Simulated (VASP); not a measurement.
CaCl2:

```
CELL_PARAMETERS angstrom
6.40524 0.00000 0.00000
0.00000 6.40524 0.00000
0.00000 0.00000 4.18433
ATOMIC_POSITIONS crystal
Ca 0.00000 0.00000 0.00000
Ca 0.50000 0.50000 0.50000
Cl 0.19680 0.80320 0.50000
Cl 0.30320 0.30320 0.00000
Cl 0.80320 0.19680 0.50000
Cl 0.69680 0.69680 0.00000
```

The cell comes from a database or a generator and needn't be the stable form of this composition.

```yaml
Program: VASP 6.6.1
Task: relaxation of cell and atoms
Functional: PBEsol
Dispersion: D4
Potentials_or_basis: VASP PAW PBE potentials, release 64 (Ca_sv, Cl)
Cutoff: 600 eV
k_mesh: 4 × 4 × 7
Occupations: fermi-dirac, width 0.05 eV
Spin: no spin polarisation
```

At the start: pressure -1.6 GPa; volume 28.61 Å³/atom.

Q: Where does the relaxation end?

A: Over 5 steps the energy falls by 6.5 meV/atom and the volume is 27.33 Å³/atom (-4.5 %); space group P4_2/mnm (No. 136, to 0.05 Å).

The path:
| step | energy change (eV) | largest force (eV/Å) | pressure (GPa) | volume (Å³) |
| --- | --- | --- | --- | --- |
| 1 | 0.0000 | 0.0463 | -1.57 | 171.67 |
| 2 | -0.0386 | 0.0205 | -0.16 | 164.79 |
| 3 | -0.0389 | 0.0273 | -0.02 | 164.18 |
| 4 | -0.0389 | 0.0289 | 0.02 | 164.04 |
| 5 | -0.0391 | 0.0171 | 0.02 | 163.95 |

Final structure:
```
CELL_PARAMETERS angstrom
6.30991 0.00000 0.00000
0.00000 6.30991 0.00000
0.00000 0.00000 4.11789
ATOMIC_POSITIONS crystal
Ca 0.00000 0.00000 0.00000
Ca 0.50000 0.50000 0.50000
Cl 0.19668 0.80332 0.50000
Cl 0.30332 0.30332 0.00000
Cl 0.80332 0.19668 0.50000
Cl 0.69668 0.69668 0.00000
```

Caveat: the PAW data sets were made with another functional, which shifts forces and pressure a little.

The PBEsol+D4 cell relaxation behind this (6 atoms in its input) needed 6.3 min of wall time on one MPI rank of Intel Xeon 6975P-C (Granite Rapids). Command: `mpirun -np 1 vasp_std > vasp.out`. The host was shared with other jobs, which can slow a run.
